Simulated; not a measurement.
Crystal: MnO.

```
CELL_PARAMETERS angstrom
0.00000 2.22391 2.22391
2.22391 0.00000 2.22391
2.22391 2.22391 0.00000
ATOMIC_POSITIONS crystal
Mn 0.00000 0.00000 0.00000
O 0.50000 0.50000 0.50000
```

The cell is a database's computed one.

Base run:

```yaml
Program: an electronic-structure code
Functional: PBEsol
Potentials_or_basis: built-in PAW
Cutoff: "420 eV (not typed: the program's choice for these potentials)"
k_mesh: 10 × 10 × 10
Occupations: fermi-dirac, width 0.05 eV
Spin: no spin polarisation
```

Its results: band gap on the k mesh none (metal or under the smearing width); pressure -41.3 GPa.

The run is repeated on the same cell with these changes: spin from no spin polarisation to collinear spin, ferromagnetic start. What comes out?

Band gap on the k mesh none (metal or under the smearing width); pressure -7.2 GPa; net moment 4.77 μB per cell; site moments Mn +4.03; O +0.23 μB.

Caveats: semilocal functionals often make such compounds metallic where correlation or magnetic order opens a gap, which also shifts bond lengths; the PAW data sets come from PBE, with cores solved anew for the run's functional, which leaves a small shift of forces and pressure; the pressure on the cell as given is tens of GPa (some runs); an odd number of electrons without spin polarisation forces a metal (some runs); a magnetic or distorted state may lie lower (some runs); a cell with one magnetic atom can't hold antiferromagnetic order, which such compounds often take (some runs).

Time and hardware: of two timed runs behind this (PBEsol single point; inputs of 2 atoms), the shorter took 0.66 s of wall time and the longer 1.8 s, on 2 threads of Arm Neoverse V2. Launch command: `dft run input.yaml --threads 2 --pin off --max-ram 5632MiB --backend cpu --events-out ev --progress --plain --runs-dir out`. The hosts were shared with other jobs. The program was a development build.
